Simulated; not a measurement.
Zn2SeS under changes of volume

One of the cells (21.098 Å³/atom); the others are scaled copies at fixed shape and fractional positions:

```xyz
4
Lattice="3.9093 0.0000 0.0000 0.0000 3.9093 0.0000 0.0000 0.0000 5.5221" Properties=species:S:1:pos:R:3 pbc="T T T"
Se    0.0000    0.0000    2.7611
Zn    0.0000    1.9546    1.3084
Zn    1.9546    0.0000    4.2137
S     1.9546    1.9546    0.0000
```

The cell comes from a database or a generator and needn't be the stable form of this composition.

- Program: an electronic-structure code
- Functional: LDA
- Potentials or basis: built-in PAW
- Cutoff: 420 eV (not typed: the program's choice for these potentials)
- k mesh: 7 × 7 × 5
- Occupations: fermi-dirac, width 0.05 eV
- Spin: no spin polarisation

```csv
volume (Å³/atom),energy over the lowest point (meV/atom),pressure (GPa),gap on the mesh (eV),largest force (eV/Å)
19.832,0.00,0.8,1.62,0.023
20.254,0.12,-0.9,1.54,0.011
20.676,4.34,-2.3,1.45,0.000
21.098,12.22,-3.6,1.37,0.010
21.520,23.36,-4.8,1.29,0.019
21.942,?,?,?,?
22.364,54.02,-6.8,1.14,0.034
```

Task: What does the run at 21.942 Å³/atom give?

Result: Energy over the lowest point 37.40 meV/atom; pressure -5.8 GPa; gap on the mesh 1.21 eV; largest force 0.027 eV/Å.

Worked out: A Birch-Murnaghan fit of order 3 (a polynomial in V^(-2/3)) to the other rows has its minimum at 20.03 Å³/atom with B0 = V·E''(V) = 79 GPa and B' = 4.5 at fixed shape and positions, which overstates the stiffness. It gives 37.40 meV/atom at 21.942 Å³/atom, against the run's 37.40, and -dE/dV = -5.8 GPa, against -5.8. A straight line through the other rows of the gap, of slope -4.02 eV per unit of ln V (its deformation potential), gives 1.21 eV, against the run's 1.21.

Energies are extrapolated to zero smearing.

Caveats: odd divisions of the mesh miss points on the zone boundary, where band edges often lie, so the gap on the mesh can be too wide; the PAW data sets come from PBE, with cores solved anew for the run's functional, which leaves a small shift of forces and pressure.

Spin-orbit coupling on Se is left out.

Time and hardware: 7 timed runs behind this (LDA single point; inputs of 4 atoms) took 4.4 to 6.2 s of wall time each (median 5 s), on 2 threads of Arm Neoverse V1. Launch command: `dft run input.yaml --threads 2 --pin off --max-ram 5632MiB --backend cpu --events-out ev --progress --plain --runs-dir out`. The hosts were shared, so the times are rough. The program was a development build.
